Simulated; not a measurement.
Ge2Mo: the effect of functional

Crystal: Ge2Mo.

```
CELL_PARAMETERS angstrom
-1.64895 1.64895 4.06572
1.64895 -1.64895 4.06572
1.64895 1.64895 -4.06572
ATOMIC_POSITIONS crystal
Mo 0.00000 0.00000 0.00000
Ge 0.33833 0.33833 0.00000
Ge 0.66167 0.66167 0.00000
```

The cell comes from a database or a generator and needn't be the stable form of this composition.

The cell isn't the ideal one: volume scaled by 0.98.

Alike in all runs:

| Quantity | Value |
| --- | --- |
| Program | unnamed code |
| Task | single point |
| Potentials or basis | built-in PAW |
| k mesh | 11 × 11 × 11 |
| Occupations | fermi-dirac, width 0.05 eV |
| Spin | no spin polarisation |

Question: One run gave: pressure 1.3 GPa; largest force 0.12 eV/Å. Which functional did it use?
A. r2SCAN
B. PBEsol
C. LDA

Answer: B.

```csv
functional,cutoff,pressure (GPa),largest force (eV/Å)
LDA,420 eV (not typed: the program's choice for these potentials),-2.4,0.05
PBEsol,420 eV (not typed: the program's choice for these potentials),1.3,0.12
r2SCAN,500 eV (not typed: the program's choice for these potentials),3.8,0.06
```

Caveats: the PAW data sets come from PBE, with cores solved anew for the run's functional, which leaves a small shift of forces and pressure.

Runs at the PBE level aren't shown here.

Wall time of the runs with 3 atoms in the input: PBEsol single point, 6.2 s; LDA single point, 6.3 s; r2SCAN single point, 12 s. They ran on one thread of Intel Xeon at 2.3 GHz. The times give a sense of scale, and aren't a controlled comparison. The hosts were shared, and the program was a development build.
